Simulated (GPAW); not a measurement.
The system is CoO.

```
Co O
1.0
     0.00000    2.13150    2.13150
     2.13150    0.00000    2.13150
     2.13150    2.13150    0.00000
Co O
1 1
Cartesian
  0.0000 0.0000 0.0000
  2.1315 2.1315 2.1315
```

```yaml
Program: GPAW 26.7.0
Task: relaxation of cell and atoms
Functional: LDA
Potentials_or_basis: the program's PAW data sets (release 1.2.1) made for this functional
Cutoff: 800 eV
Basis: pw
k_mesh: 11 × 11 × 11
Occupations: fermi-dirac, width 0.05 eV
Spin: collinear spin, ferromagnetic start
Starting_moments: "[2.0, 0.0] μB"
```

At the start: pressure -18.6 GPa; volume 9.68 Å³/atom.

Task: Where does the relaxation end?

Result: Over 4 steps the energy falls by 72.5 meV/atom and the volume is 8.53 Å³/atom (-11.9 %); space group Fm-3m (No. 225, to 0.05 Å); moment 2.21 μB per cell.

Step by step:
| step | energy change (eV) | largest force (eV/Å) | pressure (GPa) | volume (Å³) |
| --- | --- | --- | --- | --- |
| 1 | 0.0000 | 0.0000 | -18.57 | 19.37 |
| 2 | -0.0479 | 0.0000 | -15.29 | 18.91 |
| 3 | -0.1451 | 0.0000 | -0.71 | 17.13 |
| 4 | -0.1450 | 0.0000 | 0.22 | 17.06 |

Final structure:
```
Co O
1.0
     0.00000    2.04308    2.04308
     2.04308    0.00000    2.04308
     2.04308    2.04308    0.00000
Co O
1 1
Direct
  0.00000 0.00000 0.00000
  0.50000 0.50000 0.50000
```

Caveat: each step starts from the last one's moments, so a moment once lost doesn't come back; the real-space grid changes only in steps as the cell moves; the volume moved by -12 % from the deposited cell, more than functionals usually miss; a cell with one magnetic atom can't hold antiferromagnetic order, which such compounds often take.

Time and hardware: the LDA cell relaxation behind this (2 atoms in its input) took 81 s on one thread of Intel Xeon Platinum 8559C (Emerald Rapids). The host was shared with other jobs.
